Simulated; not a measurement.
**NbRu: band structure with r2SCAN**

Crystal: NbRu.

```xyz
2
Lattice="2.3289 -1.6371 0.0000 2.3289 1.6371 0.0000 -0.0145 0.0000 4.2371" Properties=species:S:1:pos:R:3 pbc="T T T"
Ru    2.3217    0.0000    2.1185
Nb    0.0000    0.0000    0.0000
```

The cell comes from a database or a generator and needn't be the stable form of this composition.

```yaml
Program: an electronic-structure code
Task: band structure
Functional: r2SCAN
Potentials_or_basis: all-electron LAPW, scalar-relativistic
Cutoff: 263 eV (chosen from the basis error)
Basis_error_allowed: 0.001 eV/atom
k_mesh: 10 × 10 × 6
Occupations: fermi-dirac, width 0.05 eV
Spin: no spin polarisation
```

| Item | Value |
| --- | --- |
| Pressure | -6.0 GPa |
| Band gap along the path | none (metal or under the smearing width) |

Stress tensor (GPa, compression positive):
```
-5.52  0.00  0.24
 0.00 -5.90  0.00
 0.24  0.00 -6.60
```

Levels at the corners of the path, in eV from the Fermi level:
| point | band 25 | band 26 | band 27 | band 28 | band 29 | band 30 |
| --- | --- | --- | --- | --- | --- | --- |
| Γ | -2.65 | -1.68 | -0.61 | -0.22 | 0.79 | 2.61 |
| Y | -4.07 | 0.59 | 1.27 | 1.57 | 3.10 | 3.66 |
| F | -2.37 | -2.30 | -1.56 | -0.74 | 0.71 | 1.19 |
| L | -3.01 | -2.13 | -1.13 | -0.05 | 1.31 | 1.75 |
| I | -3.22 | -3.01 | -2.38 | 1.04 | 1.29 | 2.93 |

Run time: 80 s on 1 thread of Arm Neoverse V1 (shared host), peak memory 0.79 GiB.
